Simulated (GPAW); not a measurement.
# NbTe2 (P-3m1) in GPAW: equation of state

Aim: energy against volume of NbTe2 in PBE, for its equilibrium volume and stiffness.

All numbers are computed with GPAW 26.7.0; they aren't measurements. Logs are shortened: lines on timing, memory, paths and dates and some standing lists are left out, and cuts for length are marked. The log counts tension as positive stress, the text compression.

## Step 1: The structure

It takes space group P-3m1 (No. 164, trigonal). The conventional cell has a = 3.720 Å, b = 3.720 Å, c = 7.148 Å, α = 90.00°, β = 90.00°, γ = 120.00°. Te (site symmetry 3m) is surrounded by 3 Nb at 2.81 Å. Nb (site symmetry -3m) has 6 Te at 2.81 Å as nearest neighbours.

Measurements of this composition are mostly on another form, of space group No. 12.

## Step 2: Equation of state, PBE

Contents of run.py:

```python
from ase import Atoms
from ase.eos import EquationOfState
from ase.io import Trajectory
from ase.units import GPa
from gpaw import GPAW, PW

atoms = Atoms(['Te', 'Te', 'Nb'],
              cell=[[3.7204640793, 0.0, 0.0],
                    [-1.8602320396, 3.2220164065, 0.0],
                    [0.0, 0.0, 7.1482664684]],
              scaled_positions=[[0.3333333333, 0.6666666667, 0.25436777],
                                [0.6666666667, 0.3333333333, 0.74563223],
                                [0.0, 0.0, 0.0]],
              pbc=True)

traj = Trajectory('eos.traj', 'w')
volumes, energies = [], []
for x in [0.94, 0.96, 0.98, 1.0, 1.02, 1.04, 1.06]:
    a = atoms.copy()
    a.set_cell(atoms.cell * x**(1 / 3), scale_atoms=True)
    calc = GPAW(mode=PW(600),
                xc='PBE',
                kpts={'size': (8, 8, 4), 'gamma': True},
                occupations={'name': 'fermi-dirac', 'width': 0.05},
                nbands=25,
                convergence={'density': 1e-05, 'energy': 1e-05},
                maxiter=150,
                txt=f'eos-{x:.2f}.txt')
    a.calc = calc
    energies.append(a.get_potential_energy(force_consistent=True))
    volumes.append(a.get_volume())
    p = -a.get_stress()[:3].mean() / GPa
    calc.write(f'eos-{x:.2f}.gpw')
    traj.write(a)
    print(f'{x:.2f} {volumes[-1]:10.4f} A^3 {energies[-1]:14.6f} eV {p:9.3f} GPa', flush=True)

v0, e0, B = EquationOfState(volumes, energies, eos='birchmurnaghan').fit()
print(f'V0 = {v0:.4f} A^3, E0 = {e0:.6f} eV, B0 = {B / GPa:.2f} GPa')
```

Potentials or basis: GPAW PAW data sets (gpaw-data 1.2.1), pw.

Command:

```
OMP_NUM_THREADS=1 python run.py
```

Log:

```text
__  _  _
 | _ |_)|_||  |
 |__||  | ||/\| - 26.7.0

Input parameters:
  mode=PW(ecut=600.0),
  convergence={'density': 1e-05, 'energy': 1e-05},
  kpts=MonkhorstPack(size=(8, 8, 4), gamma=True),
  maxiter=150,
  nbands=25,
  occupations=Occupations(name='fermi-dirac', width=0.05),
  xc=XC(name='PBE')

Diagonalizing LCAO Hamiltonian
Converting LCAO to pw mode

            Te

        Te

       Nb

Atoms  # Å, Bohr magnetons
|   | symbol |         x |        y |        z |    initial magnetic moments |
|---|--------|-----------|----------|----------|-----------------------------|
| 0 |     Te | -0.000000 | 2.104162 | 1.781170 | ( 0.0000,  0.0000,  0.0000) |
| 1 |     Te |  1.822257 | 1.052081 | 5.221172 | ( 0.0000,  0.0000,  0.0000) |
| 2 |     Nb |  0.000000 | 0.000000 | 0.000000 | ( 0.0000,  0.0000,  0.0000) |

Unit cell  # Å
| periodic |         x |        y |        z |  lengths |     angles |
|----------|-----------|----------|----------|----------|------------|
|      yes |  3.644515 | 0.000000 | 0.000000 | 3.644515 |  90.000000 |
|      yes | -1.822257 | 3.156243 | 0.000000 | 3.644515 |  90.000000 |
|      yes |  0.000000 | 0.000000 | 7.002343 | 7.002343 | 120.000000 |

Number of symmetries: 12
Symmetry operations  # r_c * U_cc + t_c -> r_c
|    | kind |            matrix            |
|----|------|------------------------------|
|  0 |  σ   |  1, 1, 0,  0,-1, 0,  0, 0, 1 |
|  1 |  S6  |  1, 1, 0, -1, 0, 0,  0, 0,-1 |
|  2 |  E   |  1, 0, 0,  0, 1, 0,  0, 0, 1 |
|  3 |  C2  |  1, 0, 0, -1,-1, 0,  0, 0,-1 |
|  4 |  C2  |  0, 1, 0,  1, 0, 0,  0, 0,-1 |
|  5 |  C3  |  0, 1, 0, -1,-1, 0,  0, 0, 1 |
|  6 |  S6  |  0,-1, 0,  1, 1, 0,  0, 0,-1 |
|  7 |  σ   |  0,-1, 0, -1, 0, 0,  0, 0, 1 |
|  8 |  σ   | -1, 0, 0,  1, 1, 0,  0, 0, 1 |
|  9 |  i   | -1, 0, 0,  0,-1, 0,  0, 0,-1 |
| 10 |  C3  | -1,-1, 0,  1, 0, 0,  0, 0, 1 |
| 11 |  C2  | -1,-1, 0,  0, 1, 0,  0, 0,-1 |

BZ-sampling:
  Number of BZ points: 256
  Number of IBZ points: 35

  Monkhorst-Pack size: [8, 8, 4]
  Monkhorst-Pack shift: [0.0625, 0.0625, 0.125]

K-points  # in reciprocal-cell coordinates
|     |                                coordinates |     weight |
|-----|--------------------------------------------|------------|
|   0 | (  0.00000000,   0.00000000,   0.00000000) | 0.00390625 |
|   1 | (  0.00000000,   0.00000000,   0.25000000) | 0.00781250 |
|   2 | (  0.00000000,   0.00000000,   0.50000000) | 0.00390625 |
|   3 | (  0.12500000,   0.00000000,  -0.25000000) | 0.02343750 |
|   4 | (  0.12500000,   0.00000000,   0.00000000) | 0.02343750 |
|   5 | (  0.12500000,   0.00000000,   0.25000000) | 0.02343750 |
|   6 | (  0.12500000,   0.00000000,   0.50000000) | 0.02343750 |
|   7 | (  0.25000000,  -0.12500000,   0.00000000) | 0.02343750 |
|   8 | (  0.25000000,  -0.12500000,   0.25000000) | 0.04687500 |
|   9 | (  0.25000000,  -0.12500000,   0.50000000) | 0.02343750 |
| ... |                                            |            |
|  34 | (  0.50000000,   0.50000000,   0.50000000) | 0.01171875 |

Plane wave coefficients: 2740
Cutoff: 600.0 eV

Spin-components: 1 (collinear spins)
Bands:           25
Projectors:      16
Spin-degeneracy: 2
Datatype:        complex128

Density:
  Valence electrons: 25.0
  Components: 1
  Grid points: [21 21 40]
  Charge: 0.0  # |e|

Potential:
  Grid points: [21 21 40]

species:
  Te:
    name:    Tellurium
    Z:       52.0
    valence: 6
    core:    46
    charge:  0.0  # [|e|]
    compensation charges:
      type: gauss
      rc: 0.36  # [Å]
      lmax: 2
    cutoffs:
      filter: 2.09  # [Å]
      core: 3.17  # [Å]
    projectors
    | kind |    occ | energy [eV] | rcut [Å] |
    |------|--------|-------------|----------|
    |   5s |  2.000 |     -15.089 |    1.180 |
    |   5p |  4.000 |      -5.955 |    1.196 |
    |    s |        |      12.123 |    1.180 |
    |    p |        |      21.256 |    1.196 |
    |    d |        |       0.000 |    1.238 |

    Using partial waves for Te as LCAO basis

  Nb:
    name:    Niobium
    Z:       41.0
    valence: 13
    core:    28
    charge:  0.0  # [|e|]
    compensation charges:
      type: gauss
      rc: 0.40  # [Å]
      lmax: 2
    cutoffs:
      filter: 2.35  # [Å]
      core: 1.51  # [Å]
    projectors
    | kind |    occ | energy [eV] | rcut [Å] |
    |------|--------|-------------|----------|
    |   4s |  2.000 |     -58.361 |    1.323 |
    |   5s |  1.000 |      -3.980 |    1.323 |
    |   4p |  6.000 |     -34.526 |    1.323 |
    |   5p |  0.000 |      -1.111 |    1.323 |
    |   4d |  4.000 |      -3.041 |    1.244 |
    |    d |        |      24.171 |    1.244 |

    Using partial waves for Nb as LCAO basis

Reference energy: -473487.514657  # eV

eigensolver:
  PPCG
  Converge bands: occupied
  niter=2

density mixing:
  MSR1-Mixer
  Pratt-step length: 0.05
  Maximum mixing coefficient: 0.75
  Old densities: 10
  SVD Regularization: 0.005
  Good broyden scale: 1.0
  Trust region scale: 1.0
  Backstep threshold: 4.0
  History deletion threshold: 6.0
  Fourier metric: weight=20.0, sigma=0.015

occupation numbers:
  Fermi-Dirac:
    width: 0.0500  # eV

poisson solver:
  ecut: 4800.0  # eV

xc functional:
  name: PBE with 2 nearest neighbor stencil

convergence criteria:
- Maximum integral of absolute [dens]ity change: 1e-05 electrons / valence electron
- Maximum [total energy] change in last 3 cyles: 1e-05 eV / valence electron
- Maximum integral of absolute [eigenst]ate change: 4e-08 eV^2 / valence electron
maximum number of iterations: 150

SCF iterations
|iter     | |      energy | eigst |  dens |
|---------|-|-------------|-------|-------|
|iter:   1| |  -18.784683 | +0.04 |       |
|iter:   2| |  -18.556692 | -2.04 | -1.05 |
|iter:   3| |  -18.057780 | -1.70 | -1.10 |
|iter:   4| |  -18.014825 | -2.31 | -1.45 |
|iter:   5| |  -18.019925 | -3.30 | -1.83 |
|iter:   6| |  -18.012088 | -3.58 | -1.99 |
|iter:   7| |  -18.012129 | -5.19 | -2.90 |
|iter:   8| |  -18.012129c| -6.07 | -3.43 |
|iter:   9| |  -18.012130c| -7.51c| -4.15 |
|iter:  10| |  -18.012130c| -8.15c| -4.92 |
|iter:  11| |  -18.012130c| -8.78c| -5.54c|

Converged in 11 steps
Energy contributions relative to reference atoms: (reference = -473487.514657)

Energy contributions:
  Kinetic:          25.711983
  Coulomb:         -28.761999
  Zero:              0.197526
  External:          0.000000
  Xc:              -15.150592
  Entropy:          -0.018097
  Spinorbit:         0.000000
  ----------------------------
  Free energy:     -18.021179
  Extrapolated:    -18.012130

dipole moment: (-6.655946, -11.528437, -25.576635)  # |e|*Ang

Fermi level: 7.676
Eigenvalues  # (at kpt = [0.000, 0.000, 0.000])
| band index |      eig [eV] | occ [0-2] |
|------------|---------------|-----------|
|          0 |       -47.670 |     2.000 |
|        ... |               |           |
|          5 |        -3.888 |     2.000 |
|          6 |         1.976 |     2.000 |
|          7 |         5.341 |     2.000 |
|          8 |         5.341 |     2.000 |
|          9 |         7.018 |     2.000 |
|         10 |         7.109 |     2.000 |
[... 8 lines left out ...]
|         19 |        15.891 |     0.000 |
|         20 |        15.891 |     0.000 |
|        ... |               |           |
|         24 |        18.991 |     0.000 |

No gap
No difference between direct/indirect transitions

Stress tensor  # eV/Ang^3
|         x |         y |         z |
|-----------|-----------|-----------|
| -0.022195 |  0.000000 |  0.000000 |
|  0.000000 | -0.022195 |  0.000000 |
|  0.000000 |  0.000000 | -0.036030 |

# Writing to eos-0.94.gpw (mode='')
```

It took 4.9 min on 1 thread of Arm Neoverse V2, shared host; peak memory 0.24 GiB.

Results:

- Equilibrium volume: 28.26 Å³/atom
- Bulk modulus at fixed shape and positions: 76 GPa
- Pressure derivative of the bulk modulus: 4.4

Energy against volume, from the lowest point:
```tsv
volume (Å³/atom)	energy (meV/atom)
26.849	17.50
27.421	5.55
27.992	0.00
28.563	0.18
29.134	5.51
29.706	15.45
30.277	29.54
```

Caveat: the cell was scaled at fixed shape and fractional positions, which overstates the stiffness of a crystal with free parameters, most of all of layers and chains; this functional lacks dispersion, which binds the layers, so the pressure and a relaxed spacing across them are unreliable. The run has no spin-orbit coupling, so splittings on Te are missing.
